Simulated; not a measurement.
# InP: enthalpy against pressure

InP, P6_3mc, a = 4.206 Å, c = 6.905 Å. This isn't the usual stable structure of the compound. The program: PBE, PAW, 420 eV, Γ-centred 12×12×6 mesh on 4 atoms, Gaussian smearing 0.02 eV; no spin polarisation. Cell and atoms are relaxed at each pressure, and no other structure is tried; the real crystal is known to change phase within this range, so the rows at high pressure are metastable. y is the enthalpy over the state at zero pressure; there V0 = 26.450 Å³/atom. The pressures are the targets, met within 0.01 GPa.

```
P (GPa) y (eV/atom)
   -3.0      -0.5092
    0.0       0.0000
    3.0       0.4838
    8.0            ?
   15.0       2.2535
   30.0       4.2321
   60.0       7.7361
```

**Question.** Fit y = c1 P + c2 P² + c3 P³ to the other rows, say what c1 and c2 mean, and predict the missing value.

**Answer.** Least squares on the rows shown. y = 0.16313 P − 0.00090821 P² + 5.6387×10⁻⁶ P³. Since dH/dP = V, c1 is V0: 0.16313 eV/GPa × 160.2 = 26.133 Å³ against 26.450; c2 = −V0/(2B0) gives B0 = 90 GPa, where a Birch–Murnaghan fit to the volumes of the same runs (not shown) gives 60 GPa: a cubic over this range folds the higher terms into c2. Above P = −c2/(3 c3) = 54 GPa the cubic's slope, the volume, would rise with pressure, so the form fails there. At P = 8.0 the fit asked for gives 1.2498 eV/atom. The run gave 1.2483 eV/atom, so the fit is 0.0015 eV/atom too high, within the rms miss on the fitted rows (0.0066 eV/atom).

Time and hardware: 13 of the runs behind this (inputs of 4 atoms) took 36 s to 3 min of wall time each (median 46 s), on one thread of Arm Neoverse N1 or Intel Xeon Platinum 8488C (Sapphire Rapids). For example: PBE cell relaxation, 41 s. Launch command: `dft run input.yaml --threads 1 --pin off --max-ram 2560MiB --backend cpu --events-out ev --progress --plain --runs-dir out`. The hosts were shared, and the program was a development build.
